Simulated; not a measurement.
The system is ScF3.

```
Sc F
1.0
     4.01245    0.00000    0.00000
     0.00000    4.01245    0.00000
     0.00000    0.00000    4.01245
Sc F
1 3
Cartesian
  0.0000 0.0000 0.0000
  0.0000 0.0000 2.0062
  0.0000 2.0062 0.0000
  2.0062 0.0000 0.0000
```

Base run:

* Program: an electronic-structure code
* Functional: revPBE0
* Potentials or basis: built-in PAW
* Cutoff: 420 eV
* Density cutoff: 1680 eV
* k mesh: 4 × 4 × 4
* Occupations: fermi-dirac, width 0.05 eV
* Spin: no spin polarisation

Its results: band gap on the k mesh 9.72 eV, indirect (least direct gap 10.22 eV).

Problem. The run is repeated on the same cell with these changes: functional from revPBE0 to HSEsol. What comes out?

Solution. Band gap on the k mesh 8.81 eV, indirect (least direct gap 9.33 eV).

Not every run made on this cell is shown here.

Of two timed runs behind this, the shorter took 54 s of wall time and the longer 4.2 min, on 2 threads of Intel Xeon 6975P-C (Granite Rapids) or Intel Xeon at 2.5 GHz (Skylake/Cascade Lake). Shared hosts; development build.
